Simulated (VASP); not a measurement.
# HfB (Fm-3m) in VASP: settings compared

Aim: see how the results for HfB move with the level of theory and the settings. Levels: PBEsol+rVV10, PBE, BLYP, BLYP+D3, BLYP+D3(BJ). Tasks: single point, relaxation of cell and atoms.

All numbers are computed with VASP 6.6.1; they aren't measurements. Logs are shortened: lines on timing, memory, paths and dates and some standing lists are left out, and cuts for length are marked.

### 1 Starting point

Symmetry: Fm-3m, No. 225, cubic system. Conventional cell: a = 4.620 Å, b = 4.620 Å, c = 4.620 Å, α = 90.00°, β = 90.00°, γ = 90.00°. Hf (site symmetry m-3m) has 6 B at 2.31 Å as nearest neighbours. B (site symmetry m-3m) is surrounded by 6 Hf at 2.31 Å.

### 2 Single point, PBEsol+rVV10 (cell strained at random at fixed volume)

File INCAR:

```
PREC = Accurate
ENCUT = 400
EDIFF = 1E-6
ISMEAR = 1
SIGMA = 0.02
LREAL = False
LASPH = True
NELM = 80
ALGO = Fast
ISIF = 2
LWAVE = False
LCHARG = True
GGA = PS
LUSE_VDW = True
IVDW_NL = 2
BPARAM = 20.0
CPARAM = 0.0093
LELF = True
LVHAR = True
```

File KPOINTS:

```
Automatic mesh
0
Gamma
  10 10 10
```

File POSCAR:

```
HfB
1.0
   -0.0260140000      2.3160770000      2.2935450000
    2.2649900000      0.0108640000      2.2566660000
    2.3257540000      2.3399620000     -0.0499000000
Hf B
1 1
Direct
    0.5000000000      0.5000000000      0.5000000000
    0.0000000000      0.0000000000      0.0000000000
```

Potentials or basis: VASP PAW PBE potentials, release 64 (Hf_pv, B_s).

Started as:

```
$ cat potpaw_PBE.64/Hf_pv/POTCAR potpaw_PBE.64/B_s/POTCAR > POTCAR
$ mpirun -np 1 vasp_std > vasp.out
```

OUTCAR:

```text
PREC = Accurate
   ENCUT = 400
   EDIFF = 1E-6
   ISMEAR = 1
   LREAL = False
   LASPH = True
   NELM = 80
   ISIF = 2
   GGA = PS
   IVDW_NL = 2
   BPARAM = 20.0

 ion  position               nearest neighbor table
   1  0.500  0.500  0.500-   2 2.30   2 2.30   2 2.31   2 2.31   2 2.32   2 2.32
   2  0.000  0.000  0.000-   1 2.30   1 2.30   1 2.31   1 2.31   1 2.32   1 2.32

  LATTYP: Found a triclinic cell.
 ALAT       =     3.2596377199
 B/A-ratio  =     0.9971172411
 C/A-ratio  =     1.0122450254
 COS(alpha) =     0.0059638959
 COS(beta)  =     0.4876256795
 COS(gamma) =     0.5175493609

  Lattice vectors:

 A1 = (   0.0260140000,  -2.3160770000,  -2.2935450000)
 A2 = (   2.2910040000,  -2.3052130000,  -0.0368790000)
 A3 = (  -2.3257540000,  -2.3399620000,   0.0499000000)

Analysis of symmetry for initial positions (statically):
=====================================================================
 Subroutine PRICEL returns:
 Original cell was already a primitive cell.

 Routine SETGRP: Setting up the symmetry group for a
 triclinic supercell.

 Subroutine GETGRP returns: Found  2 space group operations
 (whereof  2 operations were pure point group operations)
 out of a pool of  2 trial point group operations.

The static configuration has the point symmetry S_2 .

Analysis of symmetry for dynamics (positions and initial velocities):
=====================================================================
 Subroutine PRICEL returns:
 Original cell was already a primitive cell.

 Routine SETGRP: Setting up the symmetry group for a
 triclinic supercell.

 Subroutine GETGRP returns: Found  2 space group operations
 (whereof  2 operations were pure point group operations)
 out of a pool of  2 trial point group operations.

The dynamic configuration has the point symmetry S_2 .

 Subroutine INISYM returns: Found  2 space group operations
 (whereof  2 operations are pure point group operations),
 and found     1 'primitive' translations

----------------------------------------------------------------------------------------

                                     Primitive cell

  volume of cell :      24.6528

  direct lattice vectors                    reciprocal lattice vectors
    -0.026014000  2.316077000  2.293545000    -0.214217403  0.217479435  0.213960585
     2.264990000  0.010864000  2.256666000     0.222383848 -0.216321366  0.220968865
[... 94 lines left out ...]
   TEBEG  =    0.0;   TEEND  =   0.0 temperature during run
   PSTRESS=    0.0 pullay stress
   NELECT =      13.0000    total number of electrons
   NUPDOWN=      -1.0000    fix difference up-down
   EMIN   =  10.00;   EMAX   =-10.00  energy-range for DOS
   EFERMI =   0.00;   METHOD = LEGACY
   ISMEAR =     1;   SIGMA  =   0.02  broadening in eV -4-tet -1-fermi 0-gaus
   EFERMI_NEDOS =   21; number of points for ismear=-14 and -15
   IALGO  =     68    algorithm
   IMIX   =      4    mixing-type and parameters
     AMIX     =   0.40;   BMIX     =  1.00
     AMIX_MAG =   1.60;   BMIX_MAG =  1.00
  volume/ion in A,a.u.               =      12.33        83.18
  Fermi-wavevector in a.u.,A,eV,Ry     =   1.322617  2.499383 23.800871  1.749315
  Thomas-Fermi vector in A             =   2.452285
   LORBIT       =      0    0 simple, 1 ext, 2 COOP (PROOUT), +10 PAW based schemes
   GGA     = PS    functional components
   LHFCALC =     F    Hartree Fock is set to
   AEXX    =    0.0000 exact exchange contribution
   IVDW_NL    =     2    kernel type
   BPARAM     =20.0000
   IVDW    =     0    specifies the selected vdW correction
   LEPSILON=     F    determine dielectric tensor
   LRPA    =     F    only Hartree local field effects (RPA)
 non-spin polarized calculation
 RMM-DIIS sequential band-by-band and
 Methfessel and Paxton  Order N= 1 SIGMA  =   0.02
  energy-cutoff  :      400.00
  volume of cell :       24.65
 maximum number of plane-waves:       462
 NGX is ok and might be reduce to    24
   NGX = 11   NGY = 11   NGZ = 11

 number of electron      13.0000001 magnetization

 Free energy of the ion-electron system (eV)
  ---------------------------------------------------
  ext. energy  EPLUGINS =         0.00000000
  ---------------------------------------------------
  free energy    TOTEN  =       -18.11418559 eV

  energy without entropy =      -18.11419131  energy(sigma->0) =      -18.11418750

 E-fermi :   5.5827     XC(G=0): -12.3744

 val. band max:        5.5811133997   @ k =   0.2000   0.1000   0.4000
 cond. band min:       5.5870975349   @ k =   0.1000   0.3000   0.1000
 fundamental gap:      0.0059841352
 Fermi energy:         5.5826981858

 k-point     1 :       0.0000    0.0000    0.0000
  band No.  band energies     occupation
      1     -22.6764      2.00000
      2     -22.6360      2.00000
      3     -22.6053      2.00000
      4      -3.9741      2.00000
      5       7.4418      0.00000
      6       7.7114      0.00000
      7       8.0890      0.00000
      8       9.4208      0.00000
      9       9.5765      0.00000
     10       9.7780      0.00000
[... 287 lines left out ...]
 k-point    24 :      -0.3000    0.2000   -0.0000
  band No.  band energies     occupation
      1     -23.2078      2.00000
      2     -22.8985      2.00000
      3     -22.7318      2.00000
      4      -0.1490      2.00000
      5       2.4808      2.00000
      6       4.5755      2.00000
      7       4.6023      2.00000
      8      10.2414      0.00000
      9      12.1843      0.00000
     10      12.7247      0.00000

 [... further k-points ...]

------------------------ aborting loop because EDIFF is reached ----------------------------------------

  FORCE on cell =-STRESS in cart. coord.  units (eV):
  Direction    XX          YY          ZZ          XY          YZ          ZX
  --------------------------------------------------------------------------------------
  -------------------------------------------------------------------------------------
  Total        3.7443196      3.2229624      4.0438932     -0.1952769      0.1172855      0.2731143
  in kB      243.3422797    209.4594205    262.8114828    -12.6909937      7.6223518     17.7496184
  external PRESSURE =     238.5377277 kB  Pullay stress =       0.0000000 kB

 VOLUME and BASIS-vectors are now :
 -----------------------------------------------------------------------------
  energy-cutoff  :      400.00
  volume of cell :       24.65
      direct lattice vectors                 reciprocal lattice vectors
    -0.026014000  2.316077000  2.293545000    -0.214217403  0.217479435  0.213960585
     2.264990000  0.010864000  2.256666000     0.222383848 -0.216321366  0.220968865
     2.325754000  2.339962000 -0.049900000     0.210998307  0.213102177 -0.212802514

 POSITION                                       TOTAL-FORCE (eV/Angst)
 -----------------------------------------------------------------------------------
      2.28236      2.33345      2.25016         0.000000      0.000000      0.000000
      0.00000      0.00000      0.00000        -0.000000      0.000000     -0.000000
 -----------------------------------------------------------------------------------
    total drift:                               -0.000000     -0.000000      0.000000

  FREE ENERGIE OF THE ION-ELECTRON SYSTEM (eV)
  ---------------------------------------------------
  free  energy   TOTEN  =       -18.1141855890 eV

  energy  without entropy=      -18.1141913092  energy(sigma->0) =      -18.11418750
```

stdout:

```text
POSCAR found type information on POSCAR HfB
 POSCAR found :  2 types and       2 ions
 scaLAPACK will be used
 -----------------------------------------------------------------------------
|                                                                             |
|                                                                             |
[... 30 lines left out ...]
Total rVV10 correction in eV:      0.0741868    14.2576251
Total rVV10 correction in eV:      0.0743079    14.2576251
Total rVV10 correction in eV:      0.0743214    14.2576251
Total rVV10 correction in eV:      0.0743214    14.2576251
Total rVV10 correction in eV:      0.0743147    14.2576251
Total rVV10 correction in eV:      0.0743140    14.2576251
Total rVV10 correction in eV:      0.0743118    14.2576251
Total rVV10 correction in eV:      0.0743136    14.2576251
```

Wall time 2.6 min (1 thread of Intel Xeon Platinum 8175M at 2.50GHz (Skylake/Cascade Lake), shared host); peak memory 0.3 GiB.

What came out:

- Free energy: -18.1142 eV
- Pressure: 23.9 GPa
- Band gap on the k mesh: none (metal or under the smearing width)

Stress tensor (GPa, compression positive):
```
24.33 -1.27  1.77
-1.27 20.95  0.76
 1.77  0.76 26.28
```

Caveat: the PAW data sets were made with another functional, which shifts forces and pressure a little; pairwise dispersion overbinds metals, which lowers pressure and volume. Spin-orbit coupling is left out, which matters for the levels of Hf.

### 3 Single point, PBE

File INCAR:

```
SYSTEM = HfB
PREC     = Accurate       ! precision mode
ENCUT    = 500            ! plane-wave cutoff, eV
EDIFF    = 1E-7           ! SCF threshold, eV
ISMEAR   = 0              ! smearing method
SIGMA    = 0.02           ! smearing width, eV
LREAL    = .FALSE.        ! projectors in reciprocal space
LASPH    = .TRUE.         ! aspherical terms in the spheres
NELM     = 60             ! most SCF steps
ALGO     = Normal         ! electronic algorithm
ISIF     = 2              ! what is computed and relaxed
LWAVE    = .FALSE.        ! write WAVECAR
LCHARG   = .TRUE.         ! write CHGCAR
GGA      = PE             ! functional
LELF     = .TRUE.         ! ELF
LVHAR    = .TRUE.
```

File KPOINTS:

```
Automatic mesh
0
G
  5 5 5
  0 0 0
```

File POSCAR:

```
HfB
1.0
    0.0000000000      2.3100000000      2.3100000000
    2.3100000000      0.0000000000      2.3100000000
    2.3100000000      2.3100000000      0.0000000000
Hf B
1 1
Direct
    0.5000000000      0.5000000000      0.5000000000
    0.0000000000      0.0000000000      0.0000000000
```

Potentials or basis: VASP PAW PBE potentials, release 64 (Hf_sv_GW, B_GW).

Started as:

```
$ cat potpaw_PBE.64/Hf_sv_GW/POTCAR potpaw_PBE.64/B_GW/POTCAR > POTCAR
$ mpirun -np 1 vasp_std > vasp.out
```

Wall time 3.4 s (1 thread of Intel Xeon 6975P-C (Granite Rapids), shared host); peak memory 0.14 GiB.

The run converged. Its results:

```yaml
Free_energy: -19.9846 eV
Pressure: 31.6 GPa
Band_gap_on_the_k_mesh: none (metal or under the smearing width)
```

Levels at points of the mesh, in eV from the Fermi level:
```
           k point  band 3  band 4  band 5  band 6  band 7  band 8  band 9  band 10  band 11
(0.00, 0.00, 0.00)  -28.57  -28.57   -9.80    1.95    1.95    1.95    3.79     3.79     3.79
```

Caveat: the k mesh is coarse (spacing up to 0.47 Å⁻¹), so the values aren't converged; the pressure on the cell as given is tens of GPa. The run has no spin-orbit coupling, so splittings on Hf are missing.

### 4 Relaxation of cell and atoms, BLYP

File INCAR:

```
PREC = Accurate
ENCUT = 600
EDIFF = 1E-6
ISMEAR = -1
SIGMA = 0.05
LREAL = F
LASPH = T
NELM = 100
ALGO = Normal
ISIF = 3
LWAVE = F
LCHARG = F
GGA = B5
ALDAX = 1.0
AGGAX = 1.0
AGGAC = 1.0
ALDAC = 0.0
IBRION = 2
NSW = 40
EDIFFG = -0.01
```

File KPOINTS:

```
regular mesh
0
Gamma
  10 10 10
```

POSCAR is that of step 3.

Potentials or basis: VASP PAW PBE potentials, release 64 (Hf_pv, B).

Started as:

```
$ cat potpaw_PBE.64/Hf_pv/POTCAR potpaw_PBE.64/B/POTCAR > POTCAR
$ mpirun -np 1 vasp_std > vasp.out
```

Run time: 3.4 min. Hardware: 1 thread of Intel Xeon Platinum 8559C (Emerald Rapids), shared host; peak memory 0.17 GiB.

The run converged. Its results:

- Free energy: -15.5396 eV
- Relaxed volume: 14.64 Å³/atom
- Relaxed cell: a = 3.459 Å, b = 3.459 Å, c = 3.459 Å, α = 60.00°, β = 60.00°, γ = 60.00°
- Space group after relaxing (to 0.05 Å): Fm-3m (No. 225)
- Energy gained by relaxing: 238.9 meV/atom
- Ionic steps: 18
- Pressure after relaxing: 0.0 GPa
- Band gap on the k mesh: none (metal or under the smearing width)

The path:
| step | energy change (eV) | largest force (eV/Å) | pressure (GPa) | volume (Å³) |
| --- | --- | --- | --- | --- |
| 1 | 0.0000 | 0.0000 | 38.10 | 24.65 |
| 2 | 0.1604 | 0.0000 | -22.92 | 36.66 |
| 3 | -0.4769 | 0.0000 | -1.25 | 29.51 |
| 4 | -0.4778 | 0.0000 | -0.21 | 29.31 |
| 5 | -0.4777 | 0.0000 | 0.32 | 29.21 |
| 6 | -0.4777 | 0.0000 | 0.32 | 29.21 |
| 7 | -0.4777 | 0.0000 | 0.33 | 29.22 |
| 8 | -0.4777 | 0.0000 | 0.30 | 29.22 |
| 9 | -0.4777 | 0.0000 | 0.30 | 29.22 |
| 10 | -0.4777 | 0.0000 | 0.29 | 29.22 |
| 11 | -0.4777 | 0.0000 | 0.29 | 29.22 |
| 12 | -0.4777 | 0.0000 | 0.29 | 29.22 |
| 13 | -0.4777 | 0.0000 | 0.29 | 29.22 |
| 14 | -0.4777 | 0.0000 | 0.29 | 29.22 |
| 15 | -0.4777 | 0.0000 | 0.29 | 29.22 |
| 16 | -0.4778 | 0.0000 | 0.23 | 29.23 |
| 17 | -0.4778 | 0.0000 | 0.15 | 29.24 |
| 18 | -0.4778 | 0.0000 | 0.02 | 29.27 |

Final structure:
```yaml
crystal:
  lattice:
    - [0.00000, 2.44606, 2.44606]
    - [2.44606, 0.00000, 2.44606]
    - [2.44606, 2.44606, 0.00000]
  atoms:
    - { symbol: Hf, position: [0.50000, 0.50000, 0.50000] }
    - { symbol: B, position: [0.00000, 0.00000, 0.00000] }
```

Levels at points of the mesh, in eV from the Fermi level:
```
           k point  band 5  band 6  band 7  band 8  band 9  band 10
(0.00, 0.00, 0.00)    2.00    2.00    2.00    3.42    3.42     3.42
(0.50, 0.00, 0.00)   -4.35   -1.12   -1.12    5.30    5.30     6.10
(0.50, 0.50, 0.00)   -1.11   -0.59    1.88    1.88    5.05     6.33
```

Caveat: the volume moved by over 15 % at a fixed basis, so the end points are rough; the PAW data sets were made with another functional, which shifts forces and pressure a little.

### 5 Relaxation of cell and atoms, BLYP+D3

Edit INCAR of step 4 so:

```diff
@@ -17,2 +17,7 @@
 ALDAC = 0.0
+IVDW = 11
+VDW_S6 = 1.0
+VDW_S8 = 1.682
+VDW_SR = 1.094
+VDW_SR8 = 1.0
 IBRION = 2
```

KPOINTS is that of step 4.

POSCAR is that of step 4.

Started as:

```
$ cat potpaw_PBE.64/Hf_pv/POTCAR potpaw_PBE.64/B/POTCAR > POTCAR
$ mpirun -np 1 vasp_std > vasp.out
```

It took 56 s on 1 thread of Intel Xeon Platinum 8559C (Emerald Rapids), shared host; peak memory 0.18 GiB.

It converged, with:

| Quantity | Value |
| --- | --- |
| Free energy | -16.5264 eV |
| Relaxed volume | 14.04 Å³/atom |
| Relaxed cell | a = 3.412 Å, b = 3.412 Å, c = 3.412 Å, α = 60.00°, β = 60.00°, γ = 60.00° |
| Space group after relaxing (to 0.05 Å) | Fm-3m (No. 225) |
| Energy gained by relaxing | 137.8 meV/atom |
| Ionic steps | 4 |
| Pressure after relaxing | -0.1 GPa |
| Band gap on the k mesh | none (metal or under the smearing width) |
| Dispersion energy per atom | -0.506 eV |

The path:
```
step  energy change (eV)  largest force (eV/Å)  pressure (GPa)  volume (Å³)
   1              0.0000                0.0000           28.75        24.65
   2              0.1394                0.0000          -21.41        33.42
   3             -0.2753                0.0000           -0.85        28.20
   4             -0.2756                0.0000           -0.10        28.08
```

Final structure:
```cif
data_structure
_symmetry_space_group_name_H-M 'P 1'
_symmetry_Int_Tables_number 1
_cell_length_a 3.4116
_cell_length_b 3.4116
_cell_length_c 3.4116
_cell_angle_alpha 60.000
_cell_angle_beta 60.000
_cell_angle_gamma 60.000
_cell_volume 28.08
loop_
_atom_site_label
_atom_site_type_symbol
_atom_site_fract_x
_atom_site_fract_y
_atom_site_fract_z
_atom_site_occupancy
Hf1 Hf 0.50000 0.50000 0.50000 1
B1 B 0.00000 0.00000 0.00000 1
```

Levels at points of the mesh, in eV from the Fermi level:
```csv
k point,band 5,band 6,band 7,band 8,band 9,band 10
"(0.00, 0.00, 0.00)",2.06,2.06,2.06,3.53,3.53,3.53
"(0.50, 0.00, 0.00)",-4.39,-1.18,-1.18,5.56,5.56,6.43
"(0.50, 0.50, 0.00)",-1.04,-0.67,1.99,1.99,5.31,6.66
```

Caveat: the PAW data sets were made with another functional, which shifts forces and pressure a little; pairwise dispersion overbinds metals, which lowers pressure and volume. Zero-point motion and thermal expansion aren't in these numbers.

### 6 Relaxation of cell and atoms, BLYP+D3(BJ)

Edit INCAR of step 5 so:

```diff
@@ -17,7 +17,7 @@
 ALDAC = 0.0
-IVDW = 11
+IVDW = 12
 VDW_S6 = 1.0
-VDW_S8 = 1.682
-VDW_SR = 1.094
-VDW_SR8 = 1.0
+VDW_S8 = 2.6996
+VDW_A1 = 0.4298
+VDW_A2 = 4.2359
 IBRION = 2
```

KPOINTS is that of step 5.

POSCAR is that of step 5.

Potentials or basis: VASP PAW PBE potentials, release 64 (Hf_pv, B).

Started as:

```
$ cat potpaw_PBE.64/Hf_pv/POTCAR potpaw_PBE.64/B/POTCAR > POTCAR
$ mpirun -np 1 vasp_std > vasp.out
```

It took 70 s on 1 thread of Intel Xeon Platinum 8559C (Emerald Rapids), shared host; peak memory 0.17 GiB.

Results (log left out):

```
Free energy                            : -17.1746 eV
Relaxed volume                         : 13.82 Å³/atom
Relaxed cell                           : a = 3.394 Å, b = 3.394 Å, c = 3.394 Å, α = 60.00°, β = 60.00°, γ = 60.00°
Space group after relaxing (to 0.05 Å) : Fm-3m (No. 225)
Energy gained by relaxing              : 105.7 meV/atom
Ionic steps                            : 4
Pressure after relaxing                : -0.1 GPa
Band gap on the k mesh                 : none (metal or under the smearing width)
Dispersion energy per atom             : -0.842 eV
```

Step by step:
```tsv
step	energy change (eV)	largest force (eV/Å)	pressure (GPa)	volume (Å³)
1	0.0000	0.0000	25.04	24.65
2	0.1123	0.0000	-20.06	32.19
3	-0.2112	0.0000	-0.68	27.73
4	-0.2114	0.0000	-0.11	27.63
```

Final structure:
```cif
data_structure
_symmetry_space_group_name_H-M 'P 1'
_symmetry_Int_Tables_number 1
_cell_length_a 3.3936
_cell_length_b 3.3936
_cell_length_c 3.3936
_cell_angle_alpha 60.000
_cell_angle_beta 60.000
_cell_angle_gamma 60.000
_cell_volume 27.63
loop_
_atom_site_label
_atom_site_type_symbol
_atom_site_fract_x
_atom_site_fract_y
_atom_site_fract_z
_atom_site_occupancy
Hf1 Hf 0.50000 0.50000 0.50000 1
B1 B 0.00000 0.00000 0.00000 1
```

Levels at points of the mesh, in eV from the Fermi level:
```tsv
k point	band 5	band 6	band 7	band 8	band 9	band 10
(0.00, 0.00, 0.00)	2.08	2.08	2.08	3.57	3.57	3.57
(0.50, 0.00, 0.00)	-4.35	-1.20	-1.20	5.66	5.66	6.55
(0.50, 0.50, 0.00)	-1.01	-0.70	2.04	2.04	5.40	6.78
```

Caveat: the PAW data sets were made with another functional, which shifts forces and pressure a little; pairwise dispersion overbinds metals, which lowers pressure and volume. Spin-orbit coupling is left out, which matters for the levels of Hf.

### 7 Summary

```csv
task,level,potentials or basis,cell,k mesh,cutoff (eV),smearing,other keys,mesh quality,gap on the mesh (eV),pressure (GPa),relaxed volume (Å³/atom)
single point,PBEsol+rVV10,"VASP PAW PBE potentials, release 64 (Hf_pv, B_s)",cell strained at random at fixed volume,10 × 10 × 10,400,methfessel-paxton 0.02 eV,ISMEAR = 1; SIGMA = 0.02; ALGO = Fast,not flagged,none,23.9,-
single point,PBE,"VASP PAW PBE potentials, release 64 (Hf_sv_GW, B_GW)",as given,5 × 5 × 5,500,gaussian 0.02 eV,-,coarse,none,31.6,-
relaxation of cell and atoms,BLYP,"VASP PAW PBE potentials, release 64 (Hf_pv, B)",relaxed,10 × 10 × 10,600,fermi-dirac 0.05 eV,-,not flagged,none,0.0,14.64
relaxation of cell and atoms,BLYP+D3,"VASP PAW PBE potentials, release 64 (Hf_pv, B)",relaxed,10 × 10 × 10,600,fermi-dirac 0.05 eV,-,not flagged,none,-0.1,14.04
relaxation of cell and atoms,BLYP+D3(BJ),"VASP PAW PBE potentials, release 64 (Hf_pv, B)",relaxed,10 × 10 × 10,600,fermi-dirac 0.05 eV,-,not flagged,none,-0.1,13.82
```

Alike in all rows: no spin polarisation.

Caveats: some runs use coarse meshes; the PAW data sets were made with another functional, which shifts forces and pressure a little (some runs); pairwise dispersion overbinds metals, which lowers pressure and volume (some runs); the pressure on the cell as given is tens of GPa (some runs); the volume moved by over 15 % at a fixed basis, so the end points are rough (some runs).

Total energies depend on the potentials used, so only differences within one code and one set of settings carry meaning.
